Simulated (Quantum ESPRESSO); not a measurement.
# RbCl (Fm-3m) in Quantum ESPRESSO: notebook

Aim: see how the results for RbCl move with the level of theory and the settings. Levels: PBE, LDA, PBEsol, r2SCAN. Tasks: band structure.

Program: Quantum ESPRESSO 7.5. These are calculated values, not measurements. Logs are shortened: lines on timing, memory, paths and dates and some standing lists are left out, and cuts for length are marked.

## Step 1: The structure

Symmetry: Fm-3m, No. 225, cubic system. The conventional cell has a = 6.548 Å, b = 6.548 Å, c = 6.548 Å, α = 90.00°, β = 90.00°, γ = 90.00°. Rb (site symmetry m-3m) is surrounded by 6 Cl at 3.27 Å. Cl (site symmetry m-3m) has 6 Rb at 3.27 Å as nearest neighbours.

## Step 2: Band structure, PBE

pw.in

```
&CONTROL
  calculation = 'scf'
  prefix = 'pwscf'
  outdir = './tmp'
  pseudo_dir = './pseudo'
  tprnfor = .true.
  tstress = .true.
  disk_io = 'low'
/
&SYSTEM
  ibrav = 0
  nat = 2
  ntyp = 2
  ecutwfc = 60
  ecutrho = 440
  nbnd = 14
  occupations = 'smearing'
  smearing = 'fd'
  degauss = 0.00367493
/
&ELECTRONS
  conv_thr = 4d-10
  electron_maxstep = 120
  mixing_beta = 0.5
/
ATOMIC_SPECIES
Rb    85.4678 Rb_ONCV_PBE-1.0.oncvpsp.upf
Cl    35.4500 cl_pbe_v1.4.uspp.F.UPF
CELL_PARAMETERS angstrom
   0.0000000000    3.2740000000    3.2740000000
   3.2740000000    0.0000000000    3.2740000000
   3.2740000000    3.2740000000    0.0000000000
ATOMIC_POSITIONS crystal
Rb     0.0000000000    0.0000000000    0.0000000000
Cl     0.5000000000    0.5000000000    0.5000000000
K_POINTS automatic
7 7 7 0 0 0
```

bands.in

```
&CONTROL
  calculation = 'bands'
  prefix = 'pwscf'
  outdir = './tmp'
  pseudo_dir = './pseudo'
  disk_io = 'low'
  verbosity = 'high'
/
&SYSTEM
  ibrav = 0
  nat = 2
  ntyp = 2
  ecutwfc = 60
  ecutrho = 440
  nbnd = 14
  occupations = 'smearing'
  smearing = 'fd'
  degauss = 0.00367493
/
&ELECTRONS
  conv_thr = 1d-08
  electron_maxstep = 120
  mixing_beta = 0.5
  diago_full_acc = .true.
  startingwfc = 'random'
/
ATOMIC_SPECIES
Rb    85.4678 Rb_ONCV_PBE-1.0.oncvpsp.upf
Cl    35.4500 cl_pbe_v1.4.uspp.F.UPF
CELL_PARAMETERS angstrom
   0.0000000000    3.2740000000    3.2740000000
   3.2740000000    0.0000000000    3.2740000000
   3.2740000000    3.2740000000    0.0000000000
ATOMIC_POSITIONS crystal
Rb     0.0000000000    0.0000000000    0.0000000000
Cl     0.5000000000    0.5000000000    0.5000000000
K_POINTS crystal
60
 0.0000000000  0.0000000000  0.0000000000 1
 0.0625000000  0.0000000000  0.0625000000 1
 0.1250000000  0.0000000000  0.1250000000 1
 0.1875000000  0.0000000000  0.1875000000 1
 0.2500000000  0.0000000000  0.2500000000 1
 0.3125000000  0.0000000000  0.3125000000 1
 0.3750000000  0.0000000000  0.3750000000 1
 0.4375000000  0.0000000000  0.4375000000 1
 0.5000000000  0.0000000000  0.5000000000 1
 0.5000000000  0.0625000000  0.5625000000 1
 0.5000000000  0.1250000000  0.6250000000 1
 0.5000000000  0.1875000000  0.6875000000 1
 0.5000000000  0.2500000000  0.7500000000 1
 0.4375000000  0.3125000000  0.7500000000 1
 0.3750000000  0.3750000000  0.7500000000 1
 0.3375000000  0.3375000000  0.6750000000 1
 0.3000000000  0.3000000000  0.6000000000 1
 0.2625000000  0.2625000000  0.5250000000 1
 0.2250000000  0.2250000000  0.4500000000 1
 0.1875000000  0.1875000000  0.3750000000 1
 0.1500000000  0.1500000000  0.3000000000 1
 0.1125000000  0.1125000000  0.2250000000 1
 0.0750000000  0.0750000000  0.1500000000 1
 0.0375000000  0.0375000000  0.0750000000 1
 0.0000000000  0.0000000000  0.0000000000 1
 0.0625000000  0.0625000000  0.0625000000 1
 0.1250000000  0.1250000000  0.1250000000 1
 0.1875000000  0.1875000000  0.1875000000 1
 0.2500000000  0.2500000000  0.2500000000 1
 0.3125000000  0.3125000000  0.3125000000 1
 0.3750000000  0.3750000000  0.3750000000 1
 0.4375000000  0.4375000000  0.4375000000 1
 0.5000000000  0.5000000000  0.5000000000 1
 0.5250000000  0.4500000000  0.5250000000 1
 0.5500000000  0.4000000000  0.5500000000 1
 0.5750000000  0.3500000000  0.5750000000 1
 0.6000000000  0.3000000000  0.6000000000 1
 0.6250000000  0.2500000000  0.6250000000 1
 0.5833333333  0.2500000000  0.6666666667 1
 0.5416666667  0.2500000000  0.7083333333 1
 0.5000000000  0.2500000000  0.7500000000 1
 0.5000000000  0.2857142857  0.7142857143 1
 0.5000000000  0.3214285714  0.6785714286 1
 0.5000000000  0.3571428571  0.6428571429 1
 0.5000000000  0.3928571429  0.6071428571 1
 0.5000000000  0.4285714286  0.5714285714 1
 0.5000000000  0.4642857143  0.5357142857 1
 0.5000000000  0.5000000000  0.5000000000 1
 0.4821428571  0.4821428571  0.5357142857 1
 0.4642857143  0.4642857143  0.5714285714 1
 0.4464285714  0.4464285714  0.6071428571 1
 0.4285714286  0.4285714286  0.6428571429 1
 0.4107142857  0.4107142857  0.6785714286 1
 0.3928571429  0.3928571429  0.7142857143 1
 0.3750000000  0.3750000000  0.7500000000 1
 0.6250000000  0.2500000000  0.6250000000 1
 0.5937500000  0.1875000000  0.5937500000 1
 0.5625000000  0.1250000000  0.5625000000 1
 0.5312500000  0.0625000000  0.5312500000 1
 0.5000000000  0.0000000000  0.5000000000 1
```

Potentials or basis: SSSP 1.3 efficiency PBE.

Launch:

```sh
$ OMP_NUM_THREADS=1 mpirun -n 2 pw.x -nk 2 -in pw.in > pw.out
$ OMP_NUM_THREADS=1 mpirun -n 2 pw.x -nk 2 -in bands.in > bands.out
```

pw.out:

```text
This program is part of the open-source Quantum ESPRESSO suite
     for quantum simulation of materials; please cite
[... 6 lines left out ...]
     using ibrav=0 with symmetry is DISCOURAGED, use correct ibrav instead

     K-points division:     npool     =       2
     Subspace diagonalization in iterative solution of the eigenvalue problem:
     a serial algorithm will be used

     G-vector sticks info
     --------------------
     sticks:   dense  smooth     PW     G-vecs:    dense   smooth      PW
     Sum        2335    1261    367                73889    29627    4645

     Using Slab Decomposition

     bravais-lattice index     =            0
     lattice parameter (alat)  =       8.7497  a.u.
     unit-cell volume          =     473.6555 (a.u.)^3
     number of atoms/cell      =            2
     number of atomic types    =            2
     number of electrons       =        16.00
     number of Kohn-Sham states=           14
     kinetic-energy cutoff     =      60.0000  Ry
     charge density cutoff     =     440.0000  Ry
     scf convergence threshold =      4.0E-10
     mixing beta               =       0.5000
     number of iterations used =            8  plain     mixing
     Exchange-correlation=  SLA  PW   PBX  PBC
                           (   1   4   3   4   0   0   0)

     celldm(1)=   8.749687  celldm(2)=   0.000000  celldm(3)=   0.000000
     celldm(4)=   0.000000  celldm(5)=   0.000000  celldm(6)=   0.000000

     crystal axes: (cart. coord. in units of alat)
               a(1) = (   0.000000   0.707107   0.707107 )
               a(2) = (   0.707107   0.000000   0.707107 )
               a(3) = (   0.707107   0.707107   0.000000 )

     reciprocal axes: (cart. coord. in units 2 pi/alat)
               b(1) = ( -0.707107  0.707107  0.707107 )
               b(2) = (  0.707107 -0.707107  0.707107 )
               b(3) = (  0.707107  0.707107 -0.707107 )

     PseudoPot. # 1 for Rb read from file:
     Rb_ONCV_PBE-1.0.oncvpsp.upf
     Pseudo is Norm-conserving, Zval =  9.0
     Generated using ONCVPSP code by D. R. Hamann
     Using radial grid of 2308 points,  6 beta functions with:
                l(1) =   0
                l(2) =   0
                l(3) =   1
                l(4) =   1
                l(5) =   2
                l(6) =   2

     PseudoPot. # 2 for Cl read from file:
     cl_pbe_v1.4.uspp.F.UPF
     Pseudo is Ultrasoft + core correction, Zval =  7.0
     Generated by new atomic code, or converted to UPF format
     Using radial grid of  909 points,  6 beta functions with:
                l(1) =   0
                l(2) =   0
                l(3) =   1
                l(4) =   1
                l(5) =   2
                l(6) =   2
     Q(r) pseudized with  8 coefficients,  rinner =    1.300   1.300   1.300
                                                       1.300   1.300

     atomic species   valence    mass     pseudopotential
     Rb                9.00    85.46780     Rb( 1.00)
     Cl                7.00    35.45000     Cl( 1.00)

     48 Sym. Ops., with inversion, found

   Cartesian axes

     site n.     atom                  positions (alat units)
         1        Rb     tau(   1) = (   0.0000000   0.0000000   0.0000000  )
         2        Cl     tau(   2) = (   0.7071068   0.7071068   0.7071068  )

     number of k points=    20  Fermi-Dirac smearing, width (Ry)=  0.0037
                       cart. coord. in units 2pi/alat
        k(    1) = (   0.0000000   0.0000000   0.0000000), wk =   0.0058309
        k(    2) = (   0.1010153   0.1010153  -0.1010153), wk =   0.0466472
        k(    3) = (   0.2020305   0.2020305  -0.2020305), wk =   0.0466472
        k(    4) = (   0.3030458   0.3030458  -0.3030458), wk =   0.0466472
        k(    5) = (   0.2020305  -0.0000000   0.0000000), wk =   0.0349854
        k(    6) = (   0.3030458   0.1010153  -0.1010153), wk =   0.1399417
[... 12 lines left out ...]
        k(   19) = (  -0.1010153  -0.5050763   0.7071068), wk =   0.1399417
[... 59 lines left out ...]
     7.7162   8.8812  10.0736  10.0736  11.1930  11.1930

          k = 0.3030 0.3030-0.3030 (  3729 PWs)   bands (ev):

   -22.7919 -10.9899  -6.8647  -6.8647  -6.8242   0.2398   0.7521   0.7521
     8.7248   9.0660  11.0572  11.0572  12.1820  12.1820

          k = 0.2020-0.0000 0.0000 (  3719 PWs)   bands (ev):

   -22.8040 -10.9378  -6.8728  -6.8728  -6.8290   0.7698   1.0561   1.0561
     6.7011   8.5700   9.6141   9.6141  10.2322  10.6796

          k = 0.3030 0.1010-0.1010 (  3719 PWs)   bands (ev):

   -22.7982 -10.9504  -6.8876  -6.8844  -6.8402   0.5481   0.9356   0.9733
     7.5038   8.3717  10.2066  10.3450  10.6813  11.3568

          k = 0.4041 0.2020-0.2020 (  3730 PWs)   bands (ev):

   -22.7919 -10.9665  -6.8943  -6.8887  -6.8603   0.3825   0.7796   0.8376
     8.5047   8.7046  10.8616  11.2616  11.6535  11.7812

          k =-0.2020-0.4041 0.4041 (  3703 PWs)   bands (ev):

   -22.7899 -10.9739  -6.9226  -6.8752  -6.8452   0.3106   0.7508   0.7749
     8.8436   9.0986  11.0393  11.2363  11.7343  12.8510

          k =-0.1010-0.3030 0.3030 (  3722 PWs)   bands (ev):

   -22.7938 -10.9674  -6.9253  -6.8572  -6.8290   0.3940   0.7719   0.9008
     8.2445   8.8139  10.2849  10.8663  11.2474  12.0659

          k =-0.0000-0.2020 0.2020 (  3697 PWs)   bands (ev):

   -22.8005 -10.9516  -6.8949  -6.8483  -6.8303   0.6349   0.8877   1.0186
     7.2318   8.7314   9.5740  10.0882  10.6032  11.0573

          k = 0.4041-0.0000 0.0000 (  3699 PWs)   bands (ev):

   -22.7946 -10.9300  -6.9178  -6.9178  -6.9034   0.5361   1.0082   1.0082
     7.7950   7.7993  10.6653  11.0433  11.0433  11.6182

          k = 0.5051 0.1010-0.1010 (  3715 PWs)   bands (ev):

   -22.7899 -10.9206  -6.9897  -6.9285  -6.9228   0.5861   0.8974   0.9436
     7.7695   8.6381  11.1532  11.2409  11.8094  11.9593

          k =-0.1010-0.5051 0.5051 (  3717 PWs)   bands (ev):

   -22.7874 -10.9296  -7.0342  -6.9120  -6.8955   0.5703   0.7989   0.8330
     8.2763   9.4484  10.7274  10.9566  11.7598  12.2567

          k = 0.0000-0.4041 0.4041 (  3723 PWs)   bands (ev):

   -22.7892 -10.9506  -7.0052  -6.8803  -6.8539   0.4199   0.7584   0.8746
     8.7051   9.0720  10.4937  10.9553  11.4707  12.8637

          k = 0.6061-0.0000 0.0000 (  3704 PWs)   bands (ev):

   -22.7874 -10.8861  -7.0887  -6.9541  -6.9541   0.7165   0.9884   0.9884
     7.3415   8.9429  11.0923  11.1364  11.7909  12.6489

          k =-0.0000-0.6061 0.6061 (  3726 PWs)   bands (ev):

   -22.7863 -10.8900  -7.1085  -6.9469  -6.9422   0.7805   0.8658   0.9382
     7.5502   9.5703  10.4197  11.2963  11.4332  12.5861

          k = 0.4041 0.2020 0.0000 (  3715 PWs)   bands (ev):

   -22.7929 -10.9473  -6.9447  -6.8961  -6.8593   0.4759   0.8268   0.9579
     8.2381   8.2562  10.8301  10.8816  11.3110  11.8321

          k =-0.2020-0.4041 0.6061 (  3708 PWs)   bands (ev):

   -22.7886 -10.9443  -6.9754  -6.9510  -6.8448   0.4718   0.7726   0.8542
     8.6261   8.9533  10.6533  11.2505  11.7883  12.4397

          k =-0.1010-0.5051 0.7071 (  3730 PWs)   bands (ev):

   -22.7870 -10.9068  -7.0604  -6.9848  -6.8831   0.6890   0.8144   0.9295
     7.8656   9.3240  10.4033  11.3341  11.7083  12.5736

          k =-0.0000-0.4041 0.6061 (  3727 PWs)   bands (ev):

   -22.7865 -10.9173  -7.0537  -6.9964  -6.8477   0.6112   0.8318   0.8428
     8.4850   9.1763  10.4918  10.6462  12.4035  12.5181

     the Fermi energy is     4.1957 ev

!    total energy              =     -82.50253754 Ry
     estimated scf accuracy    <          1.3E-12 Ry
     smearing contrib. (-TS)   =       0.00000000 Ry
     internal energy E=F+TS    =     -82.50253754 Ry

     The total energy is F=E-TS. E is the sum of the following terms:
     one-electron contribution =     -22.43134597 Ry
     hartree contribution      =      16.21857838 Ry
     xc contribution           =     -17.02495992 Ry
     ewald contribution        =     -59.26481003 Ry

     convergence has been achieved in   9 iterations

     negative rho (up, down):  1.424E-02 0.000E+00

     Forces acting on atoms (cartesian axes, Ry/au):

     atom    1 type  1   force =    -0.00000000    0.00000000   -0.00000000
     atom    2 type  2   force =     0.00000000    0.00000000   -0.00000000

     Total force =     0.000000     Total SCF correction =     0.000000

     Computing stress (Cartesian axis) and pressure

     negative rho (up, down):  1.424E-02 0.000E+00
          total   stress  (Ry/bohr**3)                   (kbar)     P=       11.55
   0.00007848  -0.00000000  -0.00000000           11.55       -0.00       -0.00
  -0.00000000   0.00007848  -0.00000000           -0.00       11.55       -0.00
  -0.00000000  -0.00000000   0.00007848           -0.00       -0.00       11.55

=------------------------------------------------------------------------------=
   JOB DONE.
=------------------------------------------------------------------------------=
```

It took 30 s on 2 MPI ranks of Intel Xeon 6975P-C (Granite Rapids), shared host; peak memory 0.4 GiB.

What came out:

```
Free energy             : -1122.5042 eV
Pressure                : 1.2 GPa
Band gap on the k mesh  : 5.05 eV, direct
Band gap along the path : 5.05 eV, direct
```

Levels at the corners of the path, in eV from the valence-band top:
```tsv
point	band 4	band 5	band 6	band 7	band 8	band 9	band 10	band 11	band 12	band 13
Γ	-7.94	-7.94	0.00	0.00	0.00	5.05	8.00	8.00	8.00	8.98
X	-8.05	-8.05	-0.32	-0.10	-0.10	6.20	8.13	9.80	10.08	10.44
W	-8.13	-7.93	-0.45	-0.24	-0.24	7.69	7.69	9.41	9.43	11.61
K	-8.01	-8.00	-0.41	-0.28	-0.23	6.95	8.76	9.14	9.81	10.87
Γ	-7.94	-7.94	0.00	0.00	0.00	5.05	8.00	8.00	8.00	8.98
L	-7.95	-7.91	-0.88	-0.35	-0.35	7.80	8.03	10.21	10.21	11.35
U	-8.01	-8.00	-0.41	-0.28	-0.23	6.95	8.76	9.14	9.81	10.87
W	-8.13	-7.93	-0.45	-0.24	-0.24	7.69	7.69	9.41	9.43	11.61
L	-7.95	-7.91	-0.88	-0.35	-0.35	7.80	8.03	10.21	10.21	11.35
K	-8.01	-8.00	-0.41	-0.28	-0.23	6.95	8.76	9.14	9.81	10.87
U	-8.01	-8.00	-0.41	-0.28	-0.23	6.95	8.76	9.14	9.81	10.87
X	-8.05	-8.05	-0.32	-0.10	-0.10	6.20	8.13	9.80	10.08	10.44
```

Expect the measured gap to be larger: semilocal functionals such as PBE lack the derivative discontinuity.

## Step 3: Band structure, LDA

pw.in, as its differences from that of step 2:

```diff
@@ -13,4 +13,4 @@
   ntyp = 2
-  ecutwfc = 60
-  ecutrho = 440
+  ecutwfc = 45
+  ecutrho = 360
   nbnd = 14
@@ -26,4 +26,4 @@
 ATOMIC_SPECIES
-Rb    85.4678 Rb_ONCV_PBE-1.0.oncvpsp.upf
-Cl    35.4500 cl_pbe_v1.4.uspp.F.UPF
+Rb    85.4678 rb_lda_v1.uspp.F.UPF
+Cl    35.4500 cl_lda_v1.4.uspp.F.UPF
 CELL_PARAMETERS angstrom
```

bands.in, as its differences from that of step 2:

```diff
@@ -12,4 +12,4 @@
   ntyp = 2
-  ecutwfc = 60
-  ecutrho = 440
+  ecutwfc = 45
+  ecutrho = 360
   nbnd = 14
@@ -27,4 +27,4 @@
 ATOMIC_SPECIES
-Rb    85.4678 Rb_ONCV_PBE-1.0.oncvpsp.upf
-Cl    35.4500 cl_pbe_v1.4.uspp.F.UPF
+Rb    85.4678 rb_lda_v1.uspp.F.UPF
+Cl    35.4500 cl_lda_v1.4.uspp.F.UPF
 CELL_PARAMETERS angstrom
```

Potentials or basis: GBRV 1.5 LDA.

Launch:

```sh
$ OMP_NUM_THREADS=1 mpirun -n 2 pw.x -nk 2 -in pw.in > pw.out
$ OMP_NUM_THREADS=1 mpirun -n 2 pw.x -nk 2 -in bands.in > bands.out
```

Wall time 23 s (2 MPI ranks of Intel Xeon 6975P-C (Granite Rapids), shared host); peak memory 0.32 GiB.

The run converged. Its results:

- Free energy: -1181.4970 eV
- Pressure: -1.4 GPa
- Band gap on the k mesh: 4.59 eV, direct
- Band gap along the path: 4.59 eV, direct

Levels at the corners of the path, in eV from the valence-band top:
| point | band 5 | band 6 | band 7 | band 8 | band 9 | band 10 | band 11 | band 12 |
| --- | --- | --- | --- | --- | --- | --- | --- | --- |
| Γ | -7.87 | 0.00 | 0.00 | 0.00 | 4.59 | 7.72 | 7.72 | 7.72 |
| X | -7.98 | -0.34 | -0.11 | -0.11 | 5.84 | 7.76 | 9.36 | 9.91 |
| W | -7.85 | -0.48 | -0.25 | -0.25 | 7.34 | 7.34 | 9.06 | 9.17 |
| K | -7.93 | -0.44 | -0.30 | -0.24 | 6.60 | 8.39 | 8.78 | 9.54 |
| Γ | -7.87 | 0.00 | 0.00 | 0.00 | 4.59 | 7.72 | 7.72 | 7.72 |
| L | -7.84 | -0.96 | -0.37 | -0.37 | 7.38 | 7.69 | 9.98 | 9.98 |
| U | -7.93 | -0.44 | -0.30 | -0.24 | 6.60 | 8.39 | 8.78 | 9.54 |
| W | -7.85 | -0.48 | -0.25 | -0.25 | 7.34 | 7.34 | 9.06 | 9.17 |
| L | -7.84 | -0.96 | -0.37 | -0.37 | 7.38 | 7.69 | 9.98 | 9.98 |
| K | -7.93 | -0.44 | -0.30 | -0.24 | 6.60 | 8.39 | 8.78 | 9.54 |
| U | -7.93 | -0.44 | -0.30 | -0.24 | 6.60 | 8.39 | 8.78 | 9.54 |
| X | -7.98 | -0.34 | -0.11 | -0.11 | 5.84 | 7.76 | 9.36 | 9.91 |

## Step 4: Band structure, PBEsol

pw.in, as its differences from that of step 3:

```diff
@@ -26,4 +26,4 @@
 ATOMIC_SPECIES
-Rb    85.4678 rb_lda_v1.uspp.F.UPF
-Cl    35.4500 cl_lda_v1.4.uspp.F.UPF
+Rb    85.4678 rb_pbesol_v1.uspp.F.UPF
+Cl    35.4500 cl_pbesol_v1.4.uspp.F.UPF
 CELL_PARAMETERS angstrom
```

bands.in, as its differences from that of step 3:

```diff
@@ -27,4 +27,4 @@
 ATOMIC_SPECIES
-Rb    85.4678 rb_lda_v1.uspp.F.UPF
-Cl    35.4500 cl_lda_v1.4.uspp.F.UPF
+Rb    85.4678 rb_pbesol_v1.uspp.F.UPF
+Cl    35.4500 cl_pbesol_v1.4.uspp.F.UPF
 CELL_PARAMETERS angstrom
```

Potentials or basis: GBRV 1.5 PBEsol.

Launch:

```sh
$ OMP_NUM_THREADS=1 mpirun -n 2 pw.x -nk 2 -in pw.in > pw.out
$ OMP_NUM_THREADS=1 mpirun -n 2 pw.x -nk 2 -in bands.in > bands.out
```

Wall time 25 s (2 MPI ranks of Intel Xeon 6975P-C (Granite Rapids), shared host); peak memory 0.32 GiB.

Results (log left out):

```
Free energy             : -1178.3855 eV
Pressure                : -0.1 GPa
Band gap on the k mesh  : 4.89 eV, direct
Band gap along the path : 4.89 eV, direct
```

Levels at the corners of the path, in eV from the valence-band top:
| point | band 4 | band 5 | band 6 | band 7 | band 8 | band 9 | band 10 | band 11 | band 12 | band 13 |
| --- | --- | --- | --- | --- | --- | --- | --- | --- | --- | --- |
| Γ | -7.90 | -7.90 | 0.00 | 0.00 | 0.00 | 4.89 | 7.91 | 7.91 | 7.91 | 8.88 |
| X | -8.01 | -8.01 | -0.33 | -0.10 | -0.10 | 6.07 | 8.01 | 9.64 | 10.01 | 10.36 |
| W | -8.09 | -7.88 | -0.47 | -0.24 | -0.24 | 7.57 | 7.57 | 9.29 | 9.33 | 11.55 |
| K | -7.97 | -7.96 | -0.42 | -0.29 | -0.23 | 6.83 | 8.63 | 9.02 | 9.72 | 10.80 |
| Γ | -7.90 | -7.90 | 0.00 | 0.00 | 0.00 | 4.89 | 7.91 | 7.91 | 7.91 | 8.88 |
| L | -7.91 | -7.87 | -0.91 | -0.36 | -0.36 | 7.64 | 7.93 | 10.15 | 10.15 | 11.22 |
| U | -7.97 | -7.96 | -0.42 | -0.29 | -0.23 | 6.83 | 8.63 | 9.02 | 9.72 | 10.80 |
| W | -8.09 | -7.88 | -0.47 | -0.24 | -0.24 | 7.57 | 7.57 | 9.29 | 9.33 | 11.55 |
| L | -7.91 | -7.87 | -0.91 | -0.36 | -0.36 | 7.64 | 7.93 | 10.15 | 10.15 | 11.22 |
| K | -7.97 | -7.96 | -0.42 | -0.29 | -0.23 | 6.83 | 8.63 | 9.02 | 9.72 | 10.80 |
| U | -7.97 | -7.96 | -0.42 | -0.29 | -0.23 | 6.83 | 8.63 | 9.02 | 9.72 | 10.80 |
| X | -8.01 | -8.01 | -0.33 | -0.10 | -0.10 | 6.07 | 8.01 | 9.64 | 10.01 | 10.36 |

(Continued in part 2 of 2.)
